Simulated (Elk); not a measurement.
Deep levels in CdSe

```
Cd Se
1.0
     4.34609    0.00000    0.00000
    -2.17304    3.76382    0.00000
     0.00000    0.00000    7.08984
Cd Se
2 2
Direct
  0.66667 0.33333 0.49995
  0.33333 0.66667 0.99995
  0.66667 0.33333 0.87591
  0.33333 0.66667 0.37591
```

Atoms are numbered in the order listed.

Structure from Materials Project entry mp-1070 (possibly hypothetical), not relaxed further.

Computed with DFT, PBE, all-electron APW+lo, Dirac cores, scalar-relativistic bands (Elk 11.2.3 with local patches).

Settings: a Γ-centred 6×6×4 k mesh, Fermi–Dirac smearing of 0.0136 eV, R·Kmax = 8 on the mean sphere radius, lmax = 10, no spin polarisation; no run of a second program bears this one out, and levels, gaps and moments can depend on Elk's basis and start.

Levels are Kohn–Sham eigenvalues in eV below the valence-band top. Cores are solved by the Dirac equation on point nuclei, without Breit or QED terms; the bands are scalar-relativistic. These are initial-state values: measured binding energies are usually larger (except deep s levels of the heaviest atoms), while splittings and shifts carry over better.

Cd1 (sphere radius 2.40 bohr, 46.20 e inside): 1s 26505.8, 2s 3930.5, 2p1/2 3658.7, 2p3/2 3466.2, 3s 729.14, 3p1/2 620.24, 3p3/2 585.87, 3d3/2 393.22, 3d5/2 386.23, 4s 101.59
Se3 (sphere radius 2.22 bohr, 31.97 e inside): 1s 12494.5, 2s 1599.96, 2p1/2 1434.62, 2p3/2 1392.86, 3s 206.91, 3p1/2 150.37, 3p3/2 144.50

(1) What are the spin–orbit splittings of the core shells of Cd1?

Shifts from these values (positive: deeper below the valence-band top) under changes of the run:

| change | Cd1 1s (eV) | Cd1 4s (eV) | Se3 1s (eV) | Se3 3p3/2 (eV) |
| --- | --- | --- | --- | --- |
| volume scaled by 0.94 | +0.09 | +0.12 | +0.10 | +0.12 |
| volume scaled by 0.98 | +0.03 | +0.04 | +0.03 | +0.04 |
| volume scaled by 1.01 | -0.01 | -0.02 | -0.01 | -0.02 |
| volume scaled by 1.04 | -0.04 | -0.06 | -0.05 | -0.07 |
| volume scaled by 0.96 | +0.06 | +0.08 | +0.06 | +0.08 |
| volume scaled by 0.99 | +0.01 | +0.02 | +0.02 | +0.02 |
| volume scaled by 1.02 | -0.02 | -0.03 | -0.03 | -0.04 |
| volume scaled by 1.06 | -0.06 | -0.09 | -0.08 | -0.10 |

Results:

(1) 2p 192.5 eV, 3p 34.4 eV, 3d 7.0 eV.

Time and hardware: 9 timed runs behind this (inputs of 4 atoms) took 2.9 to 6.5 min of wall time each (median 3.9 min), on one thread of various Arm Neoverse and Intel Xeon processors. Launch command: `OMP_NUM_THREADS=1 elk`. The hosts were shared, so the times are rough.
